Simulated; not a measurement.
CuNi:

```
Cu Ni
1.0
     1.23899    0.71533    4.07152
    -1.23899    0.71533    4.07152
     0.00000   -1.43066    4.07152
Cu Ni
1 1
Cartesian
  0.0000 0.0000 0.0000
  0.0000 0.0000 6.1073
```

The cell comes from a database or a generator and needn't be the stable form of this composition.

Base run:

```yaml
Program: an electronic-structure code
Functional: BLYP
Potentials_or_basis: built-in PAW
Cutoff: "420 eV (not typed: the program's choice for these potentials)"
k_mesh: 12 × 12 × 12
Occupations: fermi-dirac, width 0.05 eV
Spin: collinear spin, ferromagnetic start
Starting_moments: "[0.6, 1.0] μB"
```

Its results: band gap on the k mesh none (metal or under the smearing width); pressure 18.0 GPa; net moment 0.00 μB per cell.

Problem. The run is repeated on the same cell with these changes: functional from BLYP to RPBE. What comes out?

Solution. Band gap on the k mesh none (metal or under the smearing width); pressure 14.0 GPa; net moment 0.00 μB per cell.

Caveats: the PAW data sets come from PBE, with cores solved anew for the run's functional, which leaves a small shift of forces and pressure; the starting moments weren't kept; so large a pressure means that the cell lies far from this level's equilibrium, or that cutoff or potentials fall short (some runs).

Wall time of the runs with 2 atoms in the input: BLYP band structure, 30 s; RPBE band structure, 34 s. They ran on 2 threads of Intel Xeon at 2.5 GHz (Skylake/Cascade Lake). Each time covers all that its run computed. The hosts were shared with other jobs. The program was a development build.
